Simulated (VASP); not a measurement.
# GaBi (F-43m) in VASP: further runs

Runs on GaBi. Level: PBE. Tasks: single point.

All numbers are computed with VASP 6.6.1; they aren't measurements. Logs are shortened: lines on timing, memory, paths and dates and some standing lists are left out, and cuts for length are marked.

### 1 Starting point

Symmetry: F-43m, No. 216, cubic system. The conventional cell has a = 6.449 Å, b = 6.449 Å, c = 6.449 Å, α = 90.00°, β = 90.00°, γ = 90.00°. Ga (site symmetry -43m) is surrounded by 4 Bi at 2.79 Å. Bi (site symmetry -43m) has 4 Ga at 2.79 Å as nearest neighbours.

The cell comes from a database or a generator and needn't be the stable form of this composition.

### 2 Single point, PBE

INCAR reads:

```
SYSTEM = GaBi
  ALGO = Normal
  EDIFF = 1E-6
  ENCUT = 520
  GGA = PE
  ISIF = 2
  ISMEAR = 1
  LASPH = .TRUE.
  LCHARG = .FALSE.
  LREAL = .FALSE.
  LWAVE = .FALSE.
  NBANDS = 21
  NELM = 100
  PREC = Accurate
  SIGMA = 0.1
```

KPOINTS reads:

```
k-points
0
G
  6 6 6
  0 0 0
```

POSCAR reads:

```
GaBi
1.0
    0.0000000000      3.2245459608      3.2245459608
    3.2245459608      0.0000000000      3.2245459608
    3.2245459608      3.2245459608      0.0000000000
Ga Bi
1 1
Direct
    0.2500000000      0.2500000000      0.2500000000
    0.0000000000      0.0000000000      0.0000000000
```

Potentials or basis: VASP PAW PBE potentials, release 64 (Ga_d, Bi_d).

The run is started by

```sh
> cat potpaw_PBE.64/Ga_d/POTCAR potpaw_PBE.64/Bi_d/POTCAR > POTCAR
> mpirun -np 1 vasp_std > vasp.out
```

OUTCAR:

```text
SYSTEM = GaBi
   EDIFF = 1E-6
   ENCUT = 520
   GGA = PE
   ISIF = 2
   ISMEAR = 1
   LASPH = .TRUE.
   LREAL = .FALSE.
   NELM = 100
   PREC = Accurate

 ion  position               nearest neighbor table
   1  0.250  0.250  0.250-   2 2.79   2 2.79   2 2.79   2 2.79
   2  0.000  0.000  0.000-   1 2.79   1 2.79   1 2.79   1 2.79

  LATTYP: Found a face centered cubic cell.
 ALAT       =     6.4490919216

  Lattice vectors:

 A1 = (   0.0000000000,   3.2245459608,   3.2245459608)
 A2 = (   3.2245459608,   0.0000000000,   3.2245459608)
 A3 = (   3.2245459608,   3.2245459608,   0.0000000000)

Analysis of symmetry for initial positions (statically):
=====================================================================
 Subroutine PRICEL returns:
 Original cell was already a primitive cell.

 Routine SETGRP: Setting up the symmetry group for a
 face centered cubic supercell.

 Subroutine GETGRP returns: Found 24 space group operations
 (whereof 24 operations were pure point group operations)
 out of a pool of 48 trial point group operations.

The static configuration has the point symmetry T_d .

Analysis of symmetry for dynamics (positions and initial velocities):
=====================================================================
 Subroutine PRICEL returns:
 Original cell was already a primitive cell.

 Routine SETGRP: Setting up the symmetry group for a
 face centered cubic supercell.

 Subroutine GETGRP returns: Found 24 space group operations
 (whereof 24 operations were pure point group operations)
 out of a pool of 48 trial point group operations.

The dynamic configuration has the point symmetry T_d .

 Subroutine INISYM returns: Found 24 space group operations
 (whereof 24 operations are pure point group operations),
 and found     1 'primitive' translations

----------------------------------------------------------------------------------------

                                     Primitive cell

  volume of cell :      67.0557

  direct lattice vectors                    reciprocal lattice vectors
     0.000000000  3.224545961  3.224545961    -0.155060590  0.155060590  0.155060590
     3.224545961  0.000000000  3.224545961     0.155060590 -0.155060590  0.155060590
     3.224545961  3.224545961  0.000000000     0.155060590  0.155060590 -0.155060590

  length of vectors
     4.560196630  4.560196630  4.560196630     0.268572821  0.268572821  0.268572821

  position of ions in fractional coordinates (direct lattice)
     0.250000000  0.250000000  0.250000000
     0.000000000  0.000000000  0.000000000

  ion indices of the primitive-cell ions
   primitive index   ion index
                 1           1
                 2           2

----------------------------------------------------------------------------------------

 KPOINTS: k-points

Automatic generation of k-mesh.
 Grid dimensions read from file:
 generate k-points for:    6    6    6

 Generating k-lattice:

  Cartesian coordinates                     Fractional coordinates (reciprocal lattice)
    -0.025843432  0.025843432  0.025843432     0.166666667  0.000000000  0.000000000
     0.025843432 -0.025843432  0.025843432     0.000000000  0.166666667  0.000000000
     0.025843432  0.025843432 -0.025843432     0.000000000  0.000000000  0.166666667

  Length of vectors
     0.044762137  0.044762137  0.044762137

  Shift w.r.t. Gamma in fractional coordinates (k-lattice)
     0.000000000  0.000000000  0.000000000

 Subroutine IBZKPT returns following result:
 ===========================================

 Found     16 irreducible k-points:

 Following reciprocal coordinates:
            Coordinates               Weight
  0.000000  0.000000  0.000000      1.000000
  0.166667  0.000000  0.000000      8.000000
  0.333333  0.000000  0.000000      8.000000
  0.500000  0.000000  0.000000      4.000000
  0.166667  0.166667  0.000000      6.000000
  0.333333  0.166667  0.000000     24.000000
[... 8 lines left out ...]
 -0.333333  0.333333  0.166667     24.000000
 -0.333333  0.500000  0.166667     12.000000
   k-points           NKPTS =     16   k-points in BZ     NKDIM =     16   number of bands    NBANDS=     21
   number of dos      NEDOS =    301   number of ions     NIONS =      2
   total plane-waves  NPLWV =  46656
   dimension x,y,z NGX =    36 NGY =   36 NGZ =   36
   dimension x,y,z NGXF=    72 NGYF=   72 NGZF=   72
   ions per type =               1   1
   NGX,Y,Z   is equivalent  to a cutoff of  13.12, 13.12, 13.12 a.u.
   NGXF,Y,Z  is equivalent  to a cutoff of  26.25, 26.25, 26.25 a.u.
 SYSTEM =  GaBi
   PREC   = accura    normal or accurate (medium, high low for compatibility)
   ISTART =      0    job   : 0-new  1-cont  2-samecut
   ICHARG =      2    charge: 1-file 2-atom 10-const
   ISPIN  =      1    spin polarized calculation?
   LNONCOLLINEAR =      F non collinear calculations
   LSORBIT =      F    spin-orbit coupling
   LASPH  =      T    aspherical Exc in radial PAW
   ENCUT  =  520.0 eV  38.22 Ry    6.18 a.u.   8.48  8.48  8.48*2*pi/ulx,y,z
   NELM   =    100;   NELMIN=  2; NELMDL= -5     # of ELM steps
   EDIFF  = 0.1E-05   stopping-criterion for ELM
   LREAL  =      F    real-space projection
   EDIFFG = 0.1E-04   stopping-criterion for IOM
   NSW    =      0    number of steps for IOM
   IBRION =     -1    ionic relax: 0-MD 1-quasi-New 2-CG
   NFREE  =      0    steps in history (QN), initial steepest desc. (CG)
   ISIF   =      2    stress and relaxation
   ISYM   =      2    0-nonsym 1-usesym 2-fastsym
   POTIM  = 0.5000    time-step for ionic-motion
   TEBEG  =    0.0;   TEEND  =   0.0 temperature during run
   PSTRESS=    0.0 pullay stress
   NELECT =      28.0000    total number of electrons
   NUPDOWN=      -1.0000    fix difference up-down
   EMIN   =  10.00;   EMAX   =-10.00  energy-range for DOS
   EFERMI =   0.00;   METHOD = LEGACY
   ISMEAR =     1;   SIGMA  =   0.10  broadening in eV -4-tet -1-fermi 0-gaus
   EFERMI_NEDOS =   21; number of points for ismear=-14 and -15
   IALGO  =     38    algorithm
   IMIX   =      4    mixing-type and parameters
     AMIX     =   0.40;   BMIX     =  1.00
     AMIX_MAG =   1.60;   BMIX_MAG =  1.00
  volume/ion in A,a.u.               =      33.53       226.26
  Fermi-wavevector in a.u.,A,eV,Ry     =   1.223627  2.312319 20.371490  1.497262
  Thomas-Fermi vector in A             =   2.358731
   LORBIT       =      0    0 simple, 1 ext, 2 COOP (PROOUT), +10 PAW based schemes
   GGA     = PE    functional components
   LHFCALC =     F    Hartree Fock is set to
   AEXX    =    0.0000 exact exchange contribution
   IVDW    =     0    specifies the selected vdW correction
   LEPSILON=     F    determine dielectric tensor
   LRPA    =     F    only Hartree local field effects (RPA)
 non-spin polarized calculation
 Methfessel and Paxton  Order N= 1 SIGMA  =   0.10
  energy-cutoff  :      520.00
  volume of cell :       67.06
 maximum number of plane-waves:      1821
 NGX is ok and might be reduce to    36
   NGX = 17   NGY = 17   NGZ = 17

 number of electron      28.0000002 magnetization

 Free energy of the ion-electron system (eV)
  ---------------------------------------------------
  ext. energy  EPLUGINS =         0.00000000
  ---------------------------------------------------
  free energy    TOTEN  =        -6.74339325 eV

  energy without entropy =       -6.74289613  energy(sigma->0) =       -6.74322754

 E-fermi :   3.8751     XC(G=0):  -8.7713

 val. band max:        3.8300899109   @ k =   0.1667   0.0000   0.0000
 cond. band min:       3.9470327070   @ k =   0.3333   0.0000   0.0000
 fundamental gap:      0.1169427961
 Fermi energy:         3.8750690966

 k-point     1 :       0.0000    0.0000    0.0000
  band No.  band energies     occupation
      1     -18.4372      2.00000
      2     -18.4372      2.00000
      3     -18.4372      2.00000
      4     -18.4081      2.00000
      5     -18.4081      2.00000
      6     -10.8989      2.00000
[... 13 lines left out ...]
     20      12.8194      0.00000
     21      12.8221      0.00000

 k-point     2 :       0.1667    0.0000    0.0000
  band No.  band energies     occupation
      1     -18.4371      2.00000
      2     -18.4358      2.00000
      3     -18.4358      2.00000
      4     -18.4078      2.00000
      5     -18.4078      2.00000
      6     -10.9073      2.00000
[... 13 lines left out ...]
     20      11.6965      0.00000
     21      11.6965      0.00000

 k-point     3 :       0.3333    0.0000    0.0000
  band No.  band energies     occupation
      1     -18.4369      2.00000
      2     -18.4332      2.00000
      3     -18.4332      2.00000
      4     -18.4067      2.00000
      5     -18.4067      2.00000
      6     -10.9232      2.00000
[... 13 lines left out ...]
     20      12.0500      0.00000
     21      12.0500      0.00000

 k-point     4 :       0.5000    0.0000    0.0000
  band No.  band energies     occupation
      1     -18.4368      2.00000
      2     -18.4321      2.00000
      3     -18.4321      2.00000
      4     -18.4059      2.00000
      5     -18.4059      2.00000
      6     -10.9309      2.00000
[... 13 lines left out ...]
     20      12.8324      0.00000
     21      13.3497      0.00000

 k-point     5 :       0.1667    0.1667    0.0000
  band No.  band energies     occupation
      1     -18.4391      2.00000
      2     -18.4342      2.00000
      3     -18.4342      2.00000
      4     -18.4090      2.00000
      5     -18.4064      2.00000
      6     -10.9122      2.00000
[... 13 lines left out ...]
     20      10.8658      0.00000
     21      13.1181      0.00000
[... 190 lines left out ...]
     20      13.3054      0.00000
     21      15.0960      0.00000

 k-point    14 :       0.5000    0.3333    0.1667
  band No.  band energies     occupation
      1     -18.4387      2.00000
      2     -18.4312      2.00000
      3     -18.4284      2.00000
      4     -18.4090      2.00000
      5     -18.4042      2.00000
      6     -10.9359      2.00000
[... 13 lines left out ...]
     20      12.5128      0.00000
     21      14.1696      0.00000

 k-point    15 :      -0.3333    0.3333    0.1667
  band No.  band energies     occupation
      1     -18.4365      2.00000
      2     -18.4327      2.00000
      3     -18.4269      2.00000
      4     -18.4084      2.00000
      5     -18.4045      2.00000
      6     -10.9405      2.00000
[... 13 lines left out ...]
     20      13.7771      0.00000
     21      14.1063      0.00000

 k-point    16 :      -0.3333    0.5000    0.1667
  band No.  band energies     occupation
      1     -18.4400      2.00000
      2     -18.4296      2.00000
      3     -18.4251      2.00000
      4     -18.4100      2.00000
      5     -18.4030      2.00000
      6     -10.9442      2.00000
[... 13 lines left out ...]
     20      13.5324      0.00000
     21      14.5409      0.00000

------------------------ aborting loop because EDIFF is reached ----------------------------------------

  FORCE on cell =-STRESS in cart. coord.  units (eV):
  Direction    XX          YY          ZZ          XY          YZ          ZX
  --------------------------------------------------------------------------------------
  -------------------------------------------------------------------------------------
  Total        0.0710419      0.0710419      0.0710419      0.0000000     -0.0000000      0.0000000
  in kB        1.6974200      1.6974200      1.6974200      0.0000000     -0.0000000      0.0000000
  external PRESSURE =       1.6974200 kB  Pullay stress =       0.0000000 kB

 VOLUME and BASIS-vectors are now :
 -----------------------------------------------------------------------------
  energy-cutoff  :      520.00
  volume of cell :       67.06
      direct lattice vectors                 reciprocal lattice vectors
     0.000000000  3.224545961  3.224545961    -0.155060590  0.155060590  0.155060590
     3.224545961  0.000000000  3.224545961     0.155060590 -0.155060590  0.155060590
     3.224545961  3.224545961  0.000000000     0.155060590  0.155060590 -0.155060590

 POSITION                                       TOTAL-FORCE (eV/Angst)
 -----------------------------------------------------------------------------------
      1.61227      1.61227      1.61227         0.000000      0.000000      0.000000
      0.00000      0.00000      0.00000        -0.000000     -0.000000     -0.000000
 -----------------------------------------------------------------------------------
    total drift:                               -0.000001     -0.000001     -0.000001

  FREE ENERGIE OF THE ION-ELECTRON SYSTEM (eV)
  ---------------------------------------------------
  free  energy   TOTEN  =        -6.7433932515 eV

  energy  without entropy=       -6.7428961287  energy(sigma->0) =       -6.74322754
```

It took 8.9 s on 1 thread of Intel Xeon 6975P-C (Granite Rapids), shared host; peak memory 0.2 GiB.

What came out:

```yaml
Free_energy: -6.7434 eV
Pressure: 0.2 GPa
Band_gap_on_the_k_mesh: none (metal or under the smearing width)
```

Levels at points of the mesh, in eV from the Fermi level:
| k point | band 10 | band 11 | band 12 | band 13 | band 14 | band 15 | band 16 | band 17 | band 18 | band 19 |
| --- | --- | --- | --- | --- | --- | --- | --- | --- | --- | --- |
| (0.00, 0.00, 0.00) | -14.74 | -11.72 | -1.79 | 0.31 | 0.31 | 0.31 | 2.98 | 2.98 | 2.98 | 5.22 |
| (0.50, 0.00, 0.00) | -14.74 | -10.67 | -5.85 | -0.74 | -0.74 | -0.12 | 3.98 | 3.98 | 6.33 | 8.62 |
| (0.50, 0.50, 0.00) | -14.74 | -10.24 | -6.19 | -2.00 | -2.00 | 1.20 | 1.38 | 8.08 | 8.08 | 9.36 |

Caveat: spin-orbit coupling is left out, which moves the levels of the heavy elements.

### 3 Single point, PBE

This run uses another cell than the first one, of 32.56 Å³/atom, 0.971 times its volume.

INCAR reads:

```
SYSTEM = GaBi
PREC = Accurate
ENCUT = 520
EDIFF = 1E-7
ISMEAR = 1
SIGMA = 0.1
LREAL = .False.
LASPH = .True.
NELM = 100
ALGO = Fast
ISIF = 2
LWAVE = .False.
LCHARG = .False.
GGA = PE
NBANDS = 21
```

KPOINTS reads:

```
regular mesh
0
Gamma
  6 6 6
  0 0 0
```

POSCAR reads:

```
GaBi
1.0
    0.0000000000      3.1932377122      3.1932377122
    3.1932377122      0.0000000000      3.1932377122
    3.1932377122      3.1932377122      0.0000000000
Ga Bi
1 1
Direct
    0.2500000000      0.2500000000      0.2500000000
    0.0000000000      0.0000000000      0.0000000000
```

Potentials or basis: VASP PAW PBE potentials, release 64 (Ga_d, Bi_d).

The run is started by

```sh
> cat potpaw_PBE.64/Ga_d/POTCAR potpaw_PBE.64/Bi_d/POTCAR > POTCAR
> mpirun -np 1 vasp_std > vasp.out
```

It took 15 s on 1 thread of Intel Xeon 6975P-C (Granite Rapids), shared host; peak memory 0.2 GiB.

Results (log left out):

```
Free energy            : -6.7346 eV
Pressure               : 1.3 GPa
Band gap on the k mesh : none (metal or under the smearing width)
```

Levels at points of the mesh, in eV from the Fermi level:
```csv
k point,band 11,band 12,band 13,band 14,band 15,band 16,band 17,band 18
"(0.00, 0.00, 0.00)",-11.88,-1.63,0.32,0.32,0.32,2.99,2.99,2.99
"(0.50, 0.00, 0.00)",-10.76,-5.96,-0.77,-0.77,-0.08,4.00,4.00,6.33
"(0.50, 0.50, 0.00)",-10.30,-6.30,-2.08,-2.08,1.19,1.34,8.27,8.27
```

Caveat: spin-orbit coupling is left out, which moves the levels of the heavy elements.

### 4 Single point, PBE

This run uses another cell than the first one, of 31.59 Å³/atom, 0.942 times its volume.

INCAR reads:

```
  ALGO = Normal
  EDIFF = 1E-6
  ENCUT = 520
  GGA = PE
  ISIF = 2
  ISMEAR = 1
  LASPH = True
  LCHARG = False
  LREAL = False
  LWAVE = False
  NBANDS = 21
  NELM = 100
  PREC = Accurate
  SIGMA = 0.1
```

KPOINTS reads:

```
k-points
0
Gamma
  6 6 6
```

POSCAR reads:

```
GaBi
1.0
    0.0000000000      3.1613031953      3.1613031953
    3.1613031953      0.0000000000      3.1613031953
    3.1613031953      3.1613031953      0.0000000000
Ga Bi
1 1
Direct
    0.2500000000      0.2500000000      0.2500000000
    0.0000000000      0.0000000000      0.0000000000
```

The run is started by

```sh
> cat potpaw_PBE.64/Ga_d/POTCAR potpaw_PBE.64/Bi_d/POTCAR > POTCAR
> mpirun -np 1 vasp_std > vasp.out
```

Wall time 8.9 s (1 thread of Intel Xeon 6975P-C (Granite Rapids), shared host); peak memory 0.2 GiB.

The run converged. Its results:

```yaml
Free_energy: -6.7111 eV
Pressure: 2.6 GPa
Band_gap_on_the_k_mesh: none (metal or under the smearing width)
```

Levels at points of the mesh, in eV from the Fermi level:
```
           k point  band 11  band 12  band 13  band 14  band 15  band 16  band 17  band 18
(0.00, 0.00, 0.00)   -12.06    -1.46     0.33     0.33     0.33     3.00     3.00     3.00
(0.50, 0.00, 0.00)   -10.86    -6.09    -0.81    -0.81    -0.04     4.02     4.02     6.31
(0.50, 0.50, 0.00)   -10.37    -6.42    -2.18    -2.18     1.18     1.30     8.47     8.47
```

Caveat: spin-orbit coupling is left out, which moves the levels of the heavy elements.

### 5 The runs side by side

```tsv
cell	gap on the mesh (eV)	pressure (GPa)
F-43m, 33.53 Å³/atom	none	0.2
F-43m, 32.56 Å³/atom	none	1.3
F-43m, 31.59 Å³/atom	none	2.6
```

Alike in all rows: task single point; level PBE; potentials or basis VASP PAW PBE potentials, release 64 (Ga_d, Bi_d); no spin polarisation; k mesh 6 × 6 × 6; cutoff (eV) 520; smearing methfessel-paxton 0.1 eV.

Every run on the cell as given and a fine mesh finds a metal.

Caveats: spin-orbit coupling is left out, which moves the levels of the heavy elements.

Absolute energies hang on the potentials; compare differences alone.
